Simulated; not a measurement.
**KCl (Sylvite): the effect of functional**

The system is KCl (Sylvite).

```
K Cl
1.0
     0.00000    3.14647    3.14647
     3.14647    0.00000    3.14647
     3.14647    3.14647    0.00000
K Cl
1 1
Cartesian
  0.0000 0.0000 0.0000
  3.1465 3.1465 3.1465
```

Alike in all runs:

| Quantity | Value |
| --- | --- |
| Program | unnamed code |
| Task | band structure |
| Potentials or basis | all-electron LAPW, scalar-relativistic |
| Basis error allowed | 0.001 eV/atom |
| k mesh | 7 × 7 × 7 |
| Occupations | fermi-dirac, width 0.05 eV |
| Spin | no spin polarisation |

Problem. One run gave: gap on the mesh 4.74 eV; pressure -2.0 GPa. Which functional did it use?
A. r2SCAN
B. PBEsol
C. PBE
D. LDA

Solution. D.

```csv
functional,cutoff,gap on the mesh (eV),pressure (GPa)
PBE,139 eV (chosen from the basis error),5.19,0.8
LDA,139 eV (chosen from the basis error),4.74,-2.0
PBEsol,140 eV (chosen from the basis error),5.03,-0.4
r2SCAN,139 eV (chosen from the basis error),5.83,0.0
```

Wall-clock times with 2 atoms in the input: LDA band structure, 8.6 s; PBE band structure, 11 s; PBEsol band structure, 12 s; r2SCAN band structure, 13 s. They ran on one thread of AMD EPYC 7R43 (Zen 3). Each time covers all that its run computed. The hosts were shared, so the times are rough. The program was a development build.
